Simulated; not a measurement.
## A vibration from a frozen displacement in Cu3Sn

Method: DFT PBEsol, scalar-relativistic, plane waves, PAW. Settings: plane waves to 420 eV, k-mesh 14×14×14 (Γ-centred), Gaussian smearing 0.15 eV. No spin polarisation. Energies are free energies at this smearing, counted from the undisturbed cell; pressure is positive in compression.

Reference structure (relaxed at this level; with this scan's settings it stands at 0.1 GPa; it needn't be the usual structure):

```xyz
4
Lattice="0.0000 3.0260 3.0260 3.0260 0.0000 3.0260 3.0260 3.0260 0.0000" Properties=species:S:1:pos:R:3 pbc="T T T"
Cu    3.0260    3.0260    3.0260
Cu    4.5391    4.5391    4.5391
Cu    1.5130    1.5130    1.5130
Sn    0.0000    0.0000    0.0000
```

Atom 1 (Cu) is moved by x along the Cartesian unit vector (1.000, 0.000, 0.000); the cell and all other atoms stay fixed. The cell's volume is 55.42 Å³; the moved atoms weigh 63.546 u together and the others 245.802 u. Some rows repeat others by symmetry and weren't run.

```
  x (Å)  ΔE (meV/cell) total force on the moved atoms along the move (eV/Å) pressure (GPa)
-0.4500         347.23                                                1.7264          5.6280
-0.4050         275.02                                                1.4874          4.5600
-0.3600         213.01                                                1.2720          3.6152
-0.3150         160.25                                                1.0757          2.7896
-0.2700         115.96                                                0.8951          2.0799
-0.1800          50.34                                                0.5699          0.9983
-0.0900          12.41                                                0.2770          0.3554
 0.0000           0.00                                                0.0000          0.1422
 0.0900          12.41                                               -0.2770          0.3554
 0.1800          50.34                                               -0.5699          0.9983
 0.2700         115.96                                               -0.8951          2.0799
 0.3150         160.25                                               -1.0757          2.7896
 0.3600         213.01                                               -1.2720          3.6152
 0.4050         275.02                                               -1.4874          4.5600
 0.4500         347.23                                               -1.7264          5.6280
```

**Question.** What frequency belongs to this motion?

**Answer.** The force constant is k = −dF/dx = 3.078 eV/Å², from the parabola through x = -0.0900, 0 and 0.0900. In every cell the moved atoms swing against the rest, so the mass is μ = m₁m₂/(m₁ + m₂) = 50.492 u, and ν̃ = 521.5 cm⁻¹ × √(|k|/μ) = 129 cm⁻¹. The pattern needn't be a normal mode: ν̃² is then a weighted mean of the squared nonzero frequencies at the zone centre of this cell, so it lies between the lowest and the highest of them.

**Question.** How far does the harmonic law reach?

**Answer.** At x = -0.450 Å, kx²/2 = 311.63 meV against the computed 347.23 meV (+11.4 %): the well stiffens in this direction at large amplitude.

**Question.** The pressure changes with x². What does that say about the frequency under compression?

**Answer.** With E = k(V)x²/2, k ∝ V^(−2γ) and x scaling with the cell as V^(1/3), P − P0 = −∂E/∂V = (2γ − 2/3) ΔE/V. At x = 0.1800 Å, V(P − P0) = 55.42 × 0.85609 / 160.2 eV = 296.12 meV and ΔE = 50.34 meV, so γ = 1/3 + V(P − P0)/(2ΔE) = 3.27. This is the Grüneisen parameter of the motion under uniform scaling of the cell: shrinking the cell evenly by 1 % in volume raises the frequency by about 3.27 %.

In a metal these slopes depend on the k mesh and the smearing.

Cost: 8 of the runs behind this (PBEsol single point; inputs of 4 atoms) took 5.8 to 30 s of wall time each (median 23 s), on one thread of Intel Xeon 6975P-C (Granite Rapids). Launch command: `dft run input.yaml --threads 1 --pin off --max-ram 2560MiB --backend cpu --events-out ev --progress --plain --runs-dir out`. The hosts were shared, and the program was a development build.
